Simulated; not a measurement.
## ¹⁷O NMR of the central transition in YAgW2O8

Cell: a computed structure from the Materials Project (it need not be an observed phase).

```cif
data_YAgW2O8
_symmetry_space_group_name_H-M 'C2/m'
_symmetry_Int_Tables_number 12
_cell_length_a 10.0954
_cell_length_b 10.8415
_cell_length_c 7.3298
_cell_angle_alpha 90.000
_cell_angle_beta 127.089
_cell_angle_gamma 90.000
loop_
_atom_site_label
_atom_site_type_symbol
_atom_site_symmetry_multiplicity
_atom_site_Wyckoff_symbol
_atom_site_fract_x
_atom_site_fract_y
_atom_site_fract_z
Y Y 4 g 0.5000 0.1987 0.0000
Ag Ag 4 i 0.6831 0.0000 0.5174
W5 W 4 i 0.2115 0.0000 0.9688
W7 W 4 h 0.5000 0.3355 0.5000
O9 O 8 j 0.2274 0.1254 0.7567
O13 O 8 j 0.4520 0.2332 0.6481
O17 O 8 j 0.8287 0.8699 0.9133
O21 O 4 i 0.9782 0.0000 0.6583
O23 O 4 i 0.5560 0.0000 0.8641
```

One atom of each set is listed; the run and its k-mesh use a cell of 24 atoms with edges of 7.41, 7.41, 7.33 Å.

Level of theory: DFT, r2SCAN, plane waves and PAW, scalar-relativistic, 500 eV cutoff, Γ-centred 3×3×4 k-points, Fermi–Dirac smearing 0.02 eV.

¹⁷O has I = 5/2 and Q = -25.58 mb (Pyykkö 2018); at 14.1 T its Larmor frequency is ν₀ = 81.4 MHz. Only the quadrupole interaction is simulated: positions count from each site's isotropic chemical shift, and J coupling is left out, as are shift anisotropy and dipolar coupling, which fast spinning averages.

Task: Give C_Q, η, the quadrupolar product P_Q = |C_Q|(1 + η²/3)^½, the second-order isotropic shift and the breadth of the pattern (fast magic-angle spinning) for each O site.

Result: 

| site | first shell | C_Q (MHz) | η | P_Q (MHz) | δ_QIS (ppm) | breadth (kHz) |
| --- | --- | --- | --- | --- | --- | --- |
| O9 | 2 W at 1.94–2.14 Å, 1 Y at 2.34 Å; also 1 Ag at 2.98 Å | 2.41 | 0.56 | 2.54 | -5.82 | 1.10 |
| O13 | 1 W at 1.81 Å, 1 Y at 2.35 Å, angle 143°; also 1 Ag at 2.78 Å | 0.715 | 0.28 | 0.725 | -0.475 | 0.0885 |
| O17 | 1 W at 1.82 Å, 1 Y at 2.35 Å, angle 145°; also 1 Ag at 2.73 Å | -1.25 | 0.87 | 1.40 | -1.78 | 0.325 |
| O21 | 3 W at 2.06–2.21 Å, 1 Ag at 2.50 Å | 1.81 | 0.62 | 1.92 | -3.35 | 0.630 |
| O23 | 1 W at 1.88 Å, 1 Ag at 2.35 Å; also 2 Y at 2.58 Å | -2.23 | 0.52 | 2.33 | -4.93 | 0.932 |

δ_QIS = −(ν_Q²/30ν₀²)[I(I+1) − 3/4](1 + η²/3) × 10⁶ ppm with ν_Q = 3|C_Q|/[2I(2I−1)]; it falls as 1/B₀² in ppm, and the breadth as 1/B₀ in kHz.

At O23 V_zz runs parallel to the line that joins its two neighbours (within 5°).

At this cell the r2SCAN pressure is -11 GPa, so with r2SCAN the cell would shrink if it were relaxed. The entry's cell may itself be off. The largest force is 1.6 eV/Å, so the atoms aren't at the calculated equilibrium and relaxing them would move these values. Without spin–orbit coupling the gradients at and beside W can be off by some per cent, at some sites by more.

The run behind this (24 atoms in its input) needed 2.2 min of wall time on one thread of Arm Neoverse V1. Command: `dft run input.yaml --threads 1 --pin off --max-ram 2560MiB --backend cpu --events-out ev --progress --plain --runs-dir out`. The host was shared, and the program was a development build.
